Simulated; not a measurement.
SrGa2H2:

```
Sr Ga H
1.0
     4.39320    0.00000    0.00000
    -2.19660    3.80462    0.00000
     0.00000    0.00000    4.69900
Sr Ga H
1 2 2
Direct
  0.00000 0.00000 0.00000
  0.66667 0.33333 0.53440
  0.33333 0.66667 0.46560
  0.66667 0.33333 0.89330
  0.33333 0.66667 0.10670
```

```yaml
Program: an electronic-structure code
Task: single point
Functional: PBE
Potentials_or_basis: built-in PAW
Cutoff: "420 eV (not typed: the program's choice for these potentials)"
k_mesh: 7 × 7 × 6
Occupations: fermi-dirac, width 0.05 eV
Spin: no spin polarisation
```

On this cell: pressure 0.9 GPa; largest force 0.121 eV/Å; band gap on the k mesh none (metal or under the smearing width).

The same run follows on a disturbed copy (atoms moved at random, drawn with an rms of 0.05 Å):

```
Sr Ga H
1.0
     4.39320    0.00000    0.00000
    -2.19660    3.80462    0.00000
     0.00000    0.00000    4.69900
Sr Ga H
1 2 2
Cartesian
  0.0115 0.0436 -0.0412
  2.1572 1.2680 2.5548
  0.0308 2.5423 2.2343
  2.2447 1.2848 4.1625
  0.0101 2.5391 0.5295
```

Question: What changes?

Answer: The energy (extrapolated to zero smearing) moves by +12.2 meV/atom; pressure 1.6 GPa; largest force 0.869 eV/Å; band gap on the k mesh none (metal or under the smearing width).

Forces on the atoms (eV/Å):
```
Sr  -0.014 -0.122  0.214
Ga   0.460  0.043 -0.736
Ga  -0.407  0.031 -0.211
H   -0.061  0.010  0.765
H    0.022  0.037 -0.032
```

Stress tensor (GPa, compression positive):
```
 0.96 -0.37 -0.08
-0.37  0.90 -0.10
-0.08 -0.10  2.92
```

Run times: of two timed runs behind this (PBE single point; inputs of 5 atoms), the shorter took 3.4 s of wall time and the longer 21 s, on 2 threads of Arm Neoverse V1. Launch command: `dft run input.yaml --threads 2 --pin off --max-ram 5120MiB --backend cpu --events-out ev --progress --plain --runs-dir out`. The hosts were shared, so the times are rough. The program was a development build.
